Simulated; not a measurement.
**Se: the effect of functional**

Crystal: Se.

```
CELL_PARAMETERS angstrom
4.36620 0.00000 0.00000
-2.18310 3.78124 0.00000
0.00000 0.00000 4.95360
ATOMIC_POSITIONS crystal
Se 0.77460 0.77460 0.00000
Se 0.00000 0.22540 0.66667
Se 0.22540 0.00000 0.33333
```

Alike in all runs:

| Quantity | Value |
| --- | --- |
| Program | unnamed code |
| Task | band structure |
| Potentials or basis | all-electron LAPW, scalar-relativistic |
| Cutoff | 299 eV (chosen from the basis error) |
| Basis error allowed | 0.002 eV/atom |
| k mesh | 7 × 7 × 6 |
| Occupations | fermi-dirac, width 0.05 eV |
| Spin | no spin polarisation |

```tsv
functional	gap on the mesh (eV)	pressure (GPa)	largest force (eV/Å)
PBEsol	1.14	0.2	0.28
LDA	1.10	-1.3	0.21
r2SCAN	?	?	?
```

**Question.** What does the run with functional r2SCAN give?

**Answer.** gap on the mesh 1.47 eV; pressure 1.4 GPa; largest force 0.06 eV/Å.

Caveats: the mesh misses the band edges, which the band path finds closer together.

Wall time of the runs with 3 atoms in the input: LDA band structure, 50 s; PBEsol band structure, 55 s; r2SCAN band structure, 62 s. They ran on 2 threads of AMD EPYC 7R43 (Zen 3). Each time covers all that its run computed. The hosts were shared, so the times are rough. The program was a development build.
